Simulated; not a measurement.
The calculation used DFT PBE, scalar-relativistic, plane waves, PAW. All cells share a 420 eV cutoff and Γ-centred k meshes spaced at most about 0.3 Å⁻¹ (about 0.25 or finer for metals, 2π included). No spin polarisation in the final relaxations.

These are static total energies at zero pressure.

Two forms of Al2Ru were relaxed alike.

A.

```xyz
6
Lattice="0.0000 4.0263 4.4177 2.3691 0.0000 4.4177 2.3691 4.0263 0.0000" Properties=species:S:1:pos:R:3 pbc="T T T"
Al    1.1845    0.6363    2.2089
Al    1.1845    3.3901    2.2089
Al    2.3691    1.3769    4.4177
Al    2.3691    6.6757    4.4177
Ru    3.5536    6.0395    6.6266
Ru    2.3691    4.0263    4.4177
```

B.

```xyz
3
Lattice="-1.5749 1.5749 4.2372 1.5749 -1.5749 4.2372 1.5749 1.5749 -4.2372" Properties=species:S:1:pos:R:3 pbc="T T T"
Al    0.0000    0.0000    5.5877
Al    0.0000    0.0000    2.8868
Ru    0.0000    0.0000    0.0000
```

Question: Which is lower in energy, and by how much?

Answer: A is lower, by 31 meV/atom. A has space group Fddd (No. 70), 14.0 Å³/atom and a gap of 0.09 eV on its mesh; B has the MoSi2 (C11b) type, space group I4/mmm (No. 139), 14.0 Å³/atom and no gap. Counting all near atoms (those within 1.25 times the shortest distance at each site; a plus sign parts nearer from farther groups), A has Al 10+4, Ru 10+4 and B has Al 14, Ru 8+6. Origin: A is a Materials Project cell, relaxed; B is a Materials Project cell, relaxed.

Kohn–Sham gaps at this level usually fall short of measured ones. The zero gap of I4/mmm may come from the functional, which often closes small gaps, or the cell may be a true semimetal.

Cost: of two of the runs behind this (PBE cell relaxation; inputs of 3 to 6 atoms), the shorter took 87 s of wall time and the longer 99 s, on one thread of Intel Xeon Platinum 8259CL (Skylake/Cascade Lake). Launch command: `dft run input.yaml --threads 1 --pin off --max-ram 2560MiB --backend cpu --events-out ev --progress --plain --runs-dir out`. The hosts were shared with other jobs. The program was a development build.
